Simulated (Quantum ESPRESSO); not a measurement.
A calculation with Quantum ESPRESSO 7.5 of YbSe (native input, structure typed inline):

The input pw.in:

```
&CONTROL
  calculation = 'scf'
  prefix = 'pwscf'
  outdir = './tmp'
  pseudo_dir = './pseudo'
  tprnfor = .true.
  tstress = .true.
  disk_io = 'low'
/
&SYSTEM
  ibrav = 0
  nat = 2
  ntyp = 2
  ecutwfc = 55
  ecutrho = 440
  nbnd = 25
  input_dft = 'pbesol'
  occupations = 'smearing'
  smearing = 'fd'
  degauss = 0.00367493
  nspin = 2
  starting_magnetization(1) = 0.0417
  starting_magnetization(2) = 0
/
&ELECTRONS
  conv_thr = 4d-10
  electron_maxstep = 120
  mixing_beta = 0.3
/
ATOMIC_SPECIES
Yb   173.0540 Yb.paw.z_24.atompaw.wentzcovitch.v1.2.upf
Se    78.9710 Se_pbe_v1.uspp.F.UPF
CELL_PARAMETERS angstrom
   0.0000000000    2.9335000000    2.9335000000
   2.9335000000    0.0000000000    2.9335000000
   2.9335000000    2.9335000000    0.0000000000
ATOMIC_POSITIONS crystal
Yb     0.0000000000    0.0000000000    0.0000000000
Se     0.5000000000    0.5000000000    0.5000000000
K_POINTS automatic
8 8 8 0 0 0
```

Contents of pp_density.in:

```
&INPUTPP
  prefix = 'pwscf'
  outdir = './tmp'
  filplot = 'density.dat'
  plot_num = 0
/
&PLOT
  nfile = 1
  filepp(1) = 'density.dat'
  iflag = 3
  output_format = 6
  fileout = 'density.cube'
/
```

Contents of pp_potential.in:

```
&INPUTPP
  prefix = 'pwscf'
  outdir = './tmp'
  filplot = 'potential.dat'
  plot_num = 11
/
&PLOT
  nfile = 1
  filepp(1) = 'potential.dat'
  iflag = 3
  output_format = 6
  fileout = 'potential.cube'
/
```

Contents of pp_spin.in:

```
&INPUTPP
  prefix = 'pwscf'
  outdir = './tmp'
  filplot = 'spin.dat'
  plot_num = 6
/
&PLOT
  nfile = 1
  filepp(1) = 'spin.dat'
  iflag = 3
  output_format = 6
  fileout = 'spin.cube'
/
```

Potentials or basis: SSSP 1.3 efficiency PBE.

Launch:

```sh
$ OMP_NUM_THREADS=1 mpirun -n 2 pw.x -nk 2 -in pw.in > pw.out
$ OMP_NUM_THREADS=1 mpirun -n 1 pp.x -in pp_density.in > pp_density.out
$ OMP_NUM_THREADS=1 mpirun -n 1 pp.x -in pp_potential.in > pp_potential.out
$ OMP_NUM_THREADS=1 mpirun -n 1 pp.x -in pp_spin.in > pp_spin.out
```

Task: Write the same calculation in another form: ASE script, structure from a P1 CIF.

Result: As run:

File run.py:

```python
import numpy as np
from ase.calculators.espresso import Espresso, EspressoProfile
from ase.io import read

atoms = read('YbSe.cif')
atoms.set_initial_magnetic_moments([1.0, 0.0])

input_data = {
    'control': {'calculation': 'scf', 'prefix': 'pwscf', 'outdir': './tmp', 'tprnfor': True, 'tstress': True, 'disk_io': 'nowf'},
    'system': {'ecutwfc': 55.0, 'ecutrho': 440.0, 'nbnd': 25, 'input_dft': 'pbesol', 'occupations': 'smearing', 'smearing': 'fd', 'degauss': 0.00367493, 'nspin': 2},
    'electrons': {'conv_thr': 4e-10, 'electron_maxstep': 120, 'mixing_beta': 0.3},
}
pseudopotentials = {'Se': 'Se_pbe_v1.uspp.F.UPF', 'Yb': 'Yb.paw.z_24.atompaw.wentzcovitch.v1.2.upf'}
profile = EspressoProfile(command='mpirun -n 2 pw.x -nk 2', pseudo_dir='pseudo')
dft = Espresso(profile=profile, input_data=input_data, pseudopotentials=pseudopotentials, kpts=(8, 8, 8), koffset=(0, 0, 0))
atoms.calc = dft

print(f'energy {atoms.get_potential_energy():.8f} eV')
print('forces (eV/A)')
print(np.round(atoms.get_forces(), 6))
print('stress (eV/A^3, Voigt)')
print(np.round(atoms.get_stress(), 8))
print(f'Fermi level {dft.get_fermi_level():.4f} eV')
```

The input YbSe.cif:

```cif
data_YbSe
_cell_length_a 4.14859549
_cell_length_b 4.14859549
_cell_length_c 4.14859549
_cell_angle_alpha 60.00000000
_cell_angle_beta 60.00000000
_cell_angle_gamma 60.00000000
_space_group_name_H-M_alt 'P1'
_space_group_name_Hall 'P 1'
_space_group_IT_number 1
loop_
_space_group_symop_operation_xyz
'x,y,z'
loop_
_atom_site_label
_atom_site_type_symbol
_atom_site_symmetry_multiplicity
_atom_site_Wyckoff_symbol
_atom_site_fract_x
_atom_site_fract_y
_atom_site_fract_z
_atom_site_occupancy
Yb1 Yb 1 a 0.0000000000 0.0000000000 0.0000000000 1
Se1 Se 1 a 0.5000000000 0.5000000000 0.5000000000 1
```

Potentials or basis: SSSP 1.3 efficiency PBE.

The run is started by

```sh
$ OMP_NUM_THREADS=1 python run.py
```

Both were run:

|  | native input, structure typed inline | ASE script, structure from a P1 CIF |
| --- | --- | --- |
| Pressure | -4.3 GPa | -4.3 GPa |
| Band gap on the k mesh | none (metal or under the smearing width) | none (metal or under the smearing width) |
| Net moment | 0.00 μB per cell | 0.00 μB per cell |
| Absolute moment | 0.00 μB per cell | 0.00 μB per cell |
| Valence electrons inside the program's atomic spheres | Yb 21.87; Se 4.92 | Yb 21.87; Se 4.92 |

Keys that steer only the numerical path or the files written may differ.

Caveat: the potentials were made for another functional, which shifts forces and pressure; spin-orbit coupling is left out, which moves the levels of the heavy elements; without U or exact exchange the f levels are misplaced, which can close gaps and shift moments and volumes.

Time and hardware: of two timed runs behind this (PBEsol single point; inputs of 2 atoms), the shorter took 2 min of wall time and the longer 3 min, on 2 MPI ranks of Arm Neoverse V1. The hosts were shared with other jobs.
